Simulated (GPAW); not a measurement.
# InP (F-43m) in GPAW: notebook, part 2 of 2

GPAW 26.7.0. The steps go on from the part before.

## (4) Equation of state, PBE

run.py

```python
from ase.eos import EquationOfState
from ase.io import Trajectory, read
from ase.units import GPa
from gpaw import GPAW, PW, setup_paths

setup_paths.insert(0, '.')

atoms = read('POSCAR')

traj = Trajectory('eos.traj', 'w')
volumes, energies = [], []
for x in [0.94, 0.96, 0.98, 1.0, 1.02, 1.04, 1.06]:
    a = atoms.copy()
    a.set_cell(atoms.cell * x**(1 / 3), scale_atoms=True)
    calc = GPAW(mode=PW(600),
                xc='PBE',
                kpts={'size': (6, 6, 6), 'gamma': True},
                occupations={'name': 'fermi-dirac', 'width': 0.05},
                setups={'In': 'jth', 'P': 'jth'},
                nbands=-9,
                convergence={'density': 1e-05, 'energy': 1e-05},
                maxiter=150,
                txt=f'eos-{x:.2f}.txt')
    a.calc = calc
    energies.append(a.get_potential_energy(force_consistent=True))
    volumes.append(a.get_volume())
    p = -a.get_stress()[:3].mean() / GPa
    calc.write(f'eos-{x:.2f}.gpw')
    traj.write(a)
    print(f'{x:.2f} {volumes[-1]:10.4f} A^3 {energies[-1]:14.6f} eV {p:9.3f} GPa', flush=True)

v0, e0, B = EquationOfState(volumes, energies, eos='birchmurnaghan').fit()
print(f'V0 = {v0:.4f} A^3, E0 = {e0:.6f} eV, B0 = {B / GPa:.2f} GPa')
```

POSCAR

```
InP
1.0
    0.0000000000      2.9305000000      2.9305000000
    2.9305000000      0.0000000000      2.9305000000
    2.9305000000      2.9305000000      0.0000000000
In P
1 1
Direct
    0.0000000000      0.0000000000      0.0000000000
    0.7500000000      0.7500000000      0.7500000000
```

Potentials or basis: JTH PAW 2.0, PBE, pw.

Launch:

```
$ OMP_NUM_THREADS=1 python run.py
```

Log:

```text
__  _  _
 | _ |_)|_||  |
 |__||  | ||/\| - 26.7.0

Input parameters:
  mode=PW(ecut=600.0),
  convergence={'density': 1e-05, 'energy': 1e-05},
  kpts=MonkhorstPack(size=(6, 6, 6), gamma=True),
  maxiter=150,
  nbands=-9,
  occupations=Occupations(name='fermi-dirac', width=0.05),
  setups={'In': 'jth', 'P': 'jth'},
  xc=XC(name='PBE')

Diagonalizing LCAO Hamiltonian
Converting LCAO to pw mode

                    P

       In

Atoms  # Å, Bohr magnetons
|   | symbol |        x |        y |        z |    initial magnetic moments |
|---|--------|----------|----------|----------|-----------------------------|
| 0 |     In | 0.000000 | 0.000000 | 0.000000 | ( 0.0000,  0.0000,  0.0000) |
| 1 |      P | 4.336341 | 4.336341 | 4.336341 | ( 0.0000,  0.0000,  0.0000) |

Unit cell  # Å
| periodic |        x |        y |        z |  lengths |    angles |
|----------|----------|----------|----------|----------|-----------|
|      yes | 0.000000 | 2.890894 | 2.890894 | 4.088341 | 60.000000 |
|      yes | 2.890894 | 0.000000 | 2.890894 | 4.088341 | 60.000000 |
|      yes | 2.890894 | 2.890894 | 0.000000 | 4.088341 | 60.000000 |

Number of symmetries: 24
Symmetry operations  # r_c * U_cc + t_c -> r_c
|    | kind |            matrix            |
|----|------|------------------------------|
|  0 |  E   |  1, 0, 0,  0, 1, 0,  0, 0, 1 |
|  1 |  σ   |  1, 0, 0,  0, 0, 1,  0, 1, 0 |
|  2 |  σ   |  1, 0,-1,  0, 1,-1,  0, 0,-1 |
|  3 |  C3  |  1, 0,-1,  0, 0,-1,  0, 1,-1 |
|  4 |  C3  |  1,-1, 0,  0,-1, 1,  0,-1, 0 |
|  5 |  σ   |  1,-1, 0,  0,-1, 0,  0,-1, 1 |
|  6 |  σ   |  0, 1, 0,  1, 0, 0,  0, 0, 1 |
|  7 |  C3  |  0, 1, 0,  0, 0, 1,  1, 0, 0 |
|  8 |  C2  |  0, 1,-1,  1, 0,-1,  0, 0,-1 |
|  9 |  S4  |  0, 1,-1,  0, 0,-1,  1, 0,-1 |
| 10 |  C3  |  0, 0, 1,  1, 0, 0,  0, 1, 0 |
| 11 |  σ   |  0, 0, 1,  0, 1, 0,  1, 0, 0 |
| 12 |  S4  |  0, 0,-1,  1, 0,-1,  0, 1,-1 |
| 13 |  C3  |  0, 0,-1,  0, 1,-1,  1, 0,-1 |
| 14 |  S4  |  0,-1, 1,  1,-1, 0,  0,-1, 0 |
| 15 |  C2  |  0,-1, 1,  0,-1, 0,  1,-1, 0 |
| 16 |  C3  |  0,-1, 0,  1,-1, 0,  0,-1, 1 |
| 17 |  S4  |  0,-1, 0,  0,-1, 1,  1,-1, 0 |
| 18 |  S4  | -1, 1, 0, -1, 0, 1, -1, 0, 0 |
| 19 |  C3  | -1, 1, 0, -1, 0, 0, -1, 0, 1 |
| 20 |  C3  | -1, 0, 1, -1, 1, 0, -1, 0, 0 |
| 21 |  S4  | -1, 0, 1, -1, 0, 0, -1, 1, 0 |
| 22 |  σ   | -1, 0, 0, -1, 1, 0, -1, 0, 1 |
| 23 |  C2  | -1, 0, 0, -1, 0, 1, -1, 1, 0 |

BZ-sampling:
  Number of BZ points: 216
  Number of IBZ points: 16

  Monkhorst-Pack size: [6, 6, 6]
  Monkhorst-Pack shift: [0.08333333333333333, 0.08333333333333333, 0.08333333333333333]

K-points  # in reciprocal-cell coordinates
|     |                                coordinates |     weight |
[... 65 lines left out ...]
    Z:       15.0
    valence: 5
    core:    10
    charge:  0.0  # [|e|]
    compensation charges:
      type: sinc
      rc: 0.85  # [Å]
      lmax: 2
    cutoffs:
      filter: 0.85  # [Å]
      core: 1.86  # [Å]
    projectors
    | kind |    occ | energy [eV] | rcut [Å] |
    |------|--------|-------------|----------|
    |   3s |  2.000 |     -13.969 |    0.851 |
    |    s |        |      40.817 |    0.851 |
    |   3p |  3.000 |      -5.507 |    0.851 |
    |    p |        |      40.817 |    0.851 |

    Using partial waves for P as LCAO basis

Reference energy: -169351.099525  # eV

eigensolver:
  PPCG
  Converge bands: occupied
  niter=2

density mixing:
  MSR1-Mixer
  Pratt-step length: 0.05
  Maximum mixing coefficient: 0.75
  Old densities: 10
  SVD Regularization: 0.005
  Good broyden scale: 1.0
  Trust region scale: 1.0
  Backstep threshold: 4.0
  History deletion threshold: 6.0
  Fourier metric: weight=20.0, sigma=0.015

occupation numbers:
  Fermi-Dirac:
    width: 0.0500  # eV

poisson solver:
  ecut: 4800.0  # eV

xc functional:
  name: PBE with 2 nearest neighbor stencil

convergence criteria:
- Maximum integral of absolute [dens]ity change: 1e-05 electrons / valence electron
- Maximum [total energy] change in last 3 cyles: 1e-05 eV / valence electron
- Maximum integral of absolute [eigenst]ate change: 4e-08 eV^2 / valence electron
maximum number of iterations: 150

SCF iterations
|iter     | |      energy | eigst |  dens |
|---------|-|-------------|-------|-------|
|iter:   1| |   -8.058057 | -0.21 |       |
|iter:   2| |   -7.954872 | -1.75 | -1.08 |
|iter:   3| |   -7.534098 | -1.74 | -1.13 |
|iter:   4| |   -7.534805 | -3.14 | -1.67 |
|iter:   5| |   -7.535332 | -3.79 | -2.04 |
|iter:   6| |   -7.535357 | -5.25 | -3.13 |
|iter:   7| |   -7.535363c| -6.20 | -3.53 |
|iter:   8| |   -7.535363c| -7.67c| -4.57 |
|iter:   9| |   -7.535363c| -8.30c| -5.22c|

Converged in 9 steps
Energy contributions relative to reference atoms: (reference = -169351.099525)

Energy contributions:
  Kinetic:          13.680721
  Coulomb:         -10.843768
  Zero:              0.336380
  External:          0.000000
  Xc:              -10.708696
  Entropy:          -0.000002
  Spinorbit:         0.000000
  ----------------------------
  Free energy:      -7.535364
  Extrapolated:     -7.535363

dipole moment: (-36.071302, -36.071302, -36.071302)  # |e|*Ang

Fermi level: 6.626
Eigenvalues  # (at kpt = [0.000, 0.000, 0.000])
| band index |      eig [eV] | occ [0-2] |
|------------|---------------|-----------|
|          0 |        -8.075 |     2.000 |
|          1 |        -8.075 |     2.000 |
|          2 |        -8.075 |     2.000 |
|          3 |        -7.901 |     2.000 |
|          4 |        -7.901 |     2.000 |
|          5 |        -5.679 |     2.000 |
[... 10 lines left out ...]
|         16 |        17.438 |     0.000 |
|         17 |        17.438 |     0.000 |

Gap: 0.919 eV
Transition (v -> c):
  (s=0, k=0, n=8, [0.00, 0.00, 0.00]) -> (s=0, k=0, n=9, [0.00, 0.00, 0.00])
No difference between direct/indirect transitions

Stress tensor  # eV/Ang^3
|         x |         y |         z |
|-----------|-----------|-----------|
| -0.040064 | -0.000000 |  0.000000 |
| -0.000000 | -0.040064 |  0.000000 |
|  0.000000 |  0.000000 | -0.040064 |

# Writing to eos-0.96.gpw (mode='')
```

Results:

```
Equilibrium volume : 26.43 Å³/atom (rough: see the caveat)
Bulk modulus       : 66 GPa (rough)
```

Energy against volume, from the lowest point:
```
volume (Å³/atom)  energy (meV/atom)
          23.657              67.00
          24.160              43.49
          24.663              25.70
          25.167              13.26
          25.670               3.65
          26.173               0.16
          26.677               0.00
```

Caveat: the fit is doubtful: noisy points or a state that changes with volume; the program truncates these outside data sets.

## (5) Equation of state, vdW-DF2

run.py

```python
from ase import Atoms
from ase.eos import EquationOfState
from ase.io import Trajectory
from ase.units import GPa
from gpaw import GPAW, PW

atoms = Atoms(['In', 'P'],
              cell=[[0.0, 2.9305, 2.9305],
                    [2.9305, 0.0, 2.9305],
                    [2.9305, 2.9305, 0.0]],
              scaled_positions=[[0.0, 0.0, 0.0],
                                [0.75, 0.75, 0.75]],
              pbc=True)

traj = Trajectory('eos.traj', 'w')
volumes, energies = [], []
for x in [0.94, 0.96, 0.98, 1.0, 1.02, 1.04, 1.06]:
    a = atoms.copy()
    a.set_cell(atoms.cell * x**(1 / 3), scale_atoms=True)
    calc = GPAW(mode=PW(600),
                xc={'name': 'vdW-DF2', 'backend': 'libvdwxc'},
                kpts={'size': (6, 6, 6), 'gamma': True},
                occupations={'name': 'fermi-dirac', 'width': 0.05},
                nbands=18,
                convergence={'density': 1e-05, 'energy': 1e-05},
                maxiter=150,
                txt=f'eos-{x:.2f}.txt')
    a.calc = calc
    energies.append(a.get_potential_energy(force_consistent=True))
    volumes.append(a.get_volume())
    calc.write(f'eos-{x:.2f}.gpw')
    traj.write(a)
    print(f'{x:.2f} {volumes[-1]:10.4f} A^3 {energies[-1]:14.6f} eV', flush=True)

v0, e0, B = EquationOfState(volumes, energies, eos='birchmurnaghan').fit()
print(f'V0 = {v0:.4f} A^3, E0 = {e0:.6f} eV, B0 = {B / GPa:.2f} GPa')
```

Potentials or basis: GPAW PAW data sets (gpaw-data 1.2.1), pw.

Launch:

```
$ OMP_NUM_THREADS=1 python run.py
```

The run converged. Its results:

```yaml
Equilibrium_volume: "28.56 Å³/atom (rough: see the caveat)"
Bulk_modulus: 48 GPa (rough)
```

Energy against volume, from the lowest point:
```
volume (Å³/atom)  energy (meV/atom)
          23.657             158.61
          24.160             117.99
          24.663              83.80
          25.167              55.45
          25.670              32.40
          26.173              14.07
          26.677               0.00
```

Caveat: the minimum lies near or beyond the end of the volumes run; the PAW data sets were made with another functional, which shifts forces and pressure a little.

## (6) Equation of state, r2SCAN

run.py: that of step 5 with these lines changed.

```diff
@@ -20,4 +20,4 @@
     calc = GPAW(mode=PW(600),
-                xc={'name': 'vdW-DF2', 'backend': 'libvdwxc'},
-                kpts={'size': (6, 6, 6), 'gamma': True},
+                xc='MGGA_X_R2SCAN+MGGA_C_R2SCAN',
+                kpts={'size': (8, 8, 8), 'gamma': True},
                 occupations={'name': 'fermi-dirac', 'width': 0.05},
@@ -30,5 +30,6 @@
     volumes.append(a.get_volume())
+    p = -a.get_stress()[:3].mean() / GPa
     calc.write(f'eos-{x:.2f}.gpw')
     traj.write(a)
-    print(f'{x:.2f} {volumes[-1]:10.4f} A^3 {energies[-1]:14.6f} eV', flush=True)
+    print(f'{x:.2f} {volumes[-1]:10.4f} A^3 {energies[-1]:14.6f} eV {p:9.3f} GPa', flush=True)
```

Potentials or basis: GPAW PAW data sets (gpaw-data 1.2.1), pw.

Launch:

```
$ OMP_NUM_THREADS=1 python run.py
```

The run converged. Its results:

* Equilibrium volume: 25.72 Å³/atom (rough: see the caveat)
* Bulk modulus: 69 GPa (rough)

Energy against volume, from the lowest point:
```tsv
volume (Å³/atom)	energy (meV/atom)
23.657	41.36
24.160	22.76
24.663	10.06
25.167	2.65
25.670	0.00
26.173	1.62
26.677	7.06
```

Caveat: the PAW data sets were made with another functional, which shifts forces and pressure a little.

## (7) The reference run

An earlier run on the cell as given: functional PBEsol; potentials or basis PAW data sets generated in the run's folder for this functional; cutoff 600 eV; basis pw; k mesh 8 × 8 × 8; occupations fermi-dirac, width 0.05 eV; no spin polarisation.

- Pressure: 0.4 GPa
- Band gap on the k mesh: 0.61 eV, direct

## (8) Against experiment

Step 2. Against the measured bulk modulus of InP, 71 GPa (a printed reference work, data compilation), the calculated 61 GPa is off by -14.6 %. The fit is for a static lattice scaled at fixed shape and fixed fractional positions.
